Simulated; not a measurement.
## KCl: the effect of functional

KCl:

```xyz
2
Lattice="3.8392 0.0000 0.0000 0.0000 3.8392 0.0000 0.0000 0.0000 3.8392" Properties=species:S:1:pos:R:3 pbc="T T T"
K     0.0000    0.0000    0.0000
Cl    1.9196    1.9196    1.9196
```

Measurements of this composition are mostly on another form, of space group No. 225.

Alike in all runs:

```yaml
Program: an electronic-structure code
Task: band structure
Potentials_or_basis: all-electron LAPW, scalar-relativistic
Cutoff: 125 eV (chosen from the basis error)
Basis_error_allowed: 0.001 eV/atom
k_mesh: 7 × 7 × 7
Occupations: fermi-dirac, width 0.05 eV
Spin: no spin polarisation
```

```tsv
functional	gap on the mesh (eV)	pressure (GPa)
PBEsol	?	?
LDA	4.39	-3.1
r2SCAN	5.57	-1.1
```

What does the run with functional PBEsol give?

gap on the mesh 4.64 eV; pressure -1.4 GPa.

Time and hardware: 3 timed runs behind this (inputs of 2 atoms) took 4.7 to 6.7 s of wall time each, on one thread of Arm Neoverse V1. The hosts were shared, and the program was a development build.
